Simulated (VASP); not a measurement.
# NbRu under changes of volume

One of the cells (15.468 Å³/atom); the others are scaled copies at fixed shape and fractional positions:

```
CELL_PARAMETERS angstrom
3.13919 0.00000 0.00000
0.00000 3.13919 0.00000
0.00000 0.00000 3.13919
ATOMIC_POSITIONS crystal
Ru 0.50000 0.50000 0.50000
Nb 0.00000 0.00000 0.00000
```

- Program: VASP 6.6.1
- Functional: PBEsol
- Potentials or basis: VASP PAW PBE potentials, release 64 (Ru_pv, Nb_sv)
- Cutoff: 520 eV
- k mesh: 8 × 8 × 8
- Occupations: fermi-dirac, width 0.05 eV
- Spin: no spin polarisation

```tsv
volume (Å³/atom)	energy over the lowest point (meV/atom)	pressure (GPa)
14.849	?	?
15.158	5.03	5.2
15.468	0.00	0.0
15.777	4.73	-4.8
16.086	18.22	-9.2
```

**Question.** What does the run at 14.849 Å³/atom give?

**Answer.** Energy over the lowest point 20.93 meV/atom; pressure 11.2 GPa.

Worked out: A Birch-Murnaghan fit of order 2 (a polynomial in V^(-2/3)) to the other rows has its minimum at 15.47 Å³/atom with B0 = V·E''(V) = 252 GPa. It gives 20.78 meV/atom at 14.849 Å³/atom, against the run's 20.93, and -dE/dV = 11.1 GPa, against 11.2.

Energies are extrapolated to zero smearing.

Caveats: the PAW data sets were made with another functional, which shifts forces and pressure a little.

Timing: 5 timed runs behind this (PBEsol equation of state; inputs of 2 atoms) took 17 to 20 s of wall time each (median 17 s), on one MPI rank of Intel Xeon Platinum 8488C (Sapphire Rapids). Launch command: `mpirun -np 1 vasp_std > vasp.out`. The hosts were shared with other jobs, which can slow a run.
